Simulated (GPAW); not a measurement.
AlN:

```xyz
4
Lattice="3.1130 0.0000 0.0000 -1.5565 2.6959 0.0000 0.0000 0.0000 4.9810" Properties=species:S:1:pos:R:3 pbc="T T T"
Al    1.5565    0.8986    2.4905
Al    0.0000    1.7973    0.0000
N     1.5565    0.8986    4.3833
N     0.0000    1.7973    1.8928
```

| Quantity | Value |
| --- | --- |
| Program | GPAW 26.7.0 |
| Task | relaxation of cell and atoms |
| Functional | PBEint |
| Potentials or basis | PAW data sets generated in the run's folder for this functional |
| Cutoff | 800 eV |
| Basis | pw |
| k mesh | 7 × 7 × 4 |
| Occupations | fermi-dirac, width 0.05 eV |
| Spin | no spin polarisation |

At the start: pressure 3.1 GPa; volume 10.45 Å³/atom.

Problem. Where does the relaxation end?

Solution. Over 20 steps the energy falls by 2.5 meV/atom and the volume is 10.60 Å³/atom (+1.4 %); space group P6_3mc (No. 186, to 0.05 Å).

Step by step:
| step | energy change (eV) | largest force (eV/Å) | pressure (GPa) | volume (Å³) |
| --- | --- | --- | --- | --- |
| 1 | 0.0000 | 0.1400 | 3.10 | 41.80 |
| 2 | -0.0021 | 0.0980 | 2.76 | 41.87 |
| 3 | -0.0051 | 0.0295 | 2.14 | 41.99 |
| 4 | -0.0075 | 0.0403 | 1.31 | 42.16 |
| 5 | -0.0090 | 0.0820 | 0.37 | 42.35 |
| 6 | -0.0091 | 0.0765 | 0.36 | 42.35 |
| 7 | -0.0092 | 0.0658 | 0.34 | 42.36 |
| 8 | -0.0094 | 0.0506 | 0.31 | 42.36 |
| 9 | -0.0096 | 0.0319 | 0.28 | 42.37 |
| 10 | -0.0097 | 0.0109 | 0.24 | 42.38 |
| 11 | -0.0098 | 0.0107 | 0.19 | 42.39 |
| 12 | -0.0099 | 0.0105 | 0.19 | 42.39 |
| 13 | -0.0099 | 0.0101 | 0.18 | 42.39 |
| 14 | -0.0099 | 0.0096 | 0.18 | 42.39 |
| 15 | -0.0099 | 0.0089 | 0.17 | 42.39 |
| 16 | -0.0099 | 0.0081 | 0.17 | 42.39 |
| 17 | -0.0099 | 0.0071 | 0.16 | 42.40 |
| 18 | -0.0099 | 0.0061 | 0.15 | 42.40 |
| 19 | -0.0099 | 0.0048 | 0.14 | 42.40 |
| 20 | -0.0099 | 0.0033 | 0.13 | 42.40 |

Final structure:
```xyz
4
Lattice="3.1275 0.0000 0.0000 -1.5638 2.7085 0.0000 0.0000 0.0000 5.0056" Properties=species:S:1:pos:R:3 pbc="T T T"
Al    1.5638    0.9028    2.4980
Al    0.0000    1.8057   -0.0048
N     1.5638    0.9028    4.4097
N     0.0000    1.8057    1.9069
```

Caveat: the real-space grid changes only in steps as the cell moves.

Cost: the PBEint cell relaxation behind this (4 atoms in its input) took 6.3 min of wall time on one thread of Arm Neoverse V1. The host was shared with other jobs, which can slow a run.
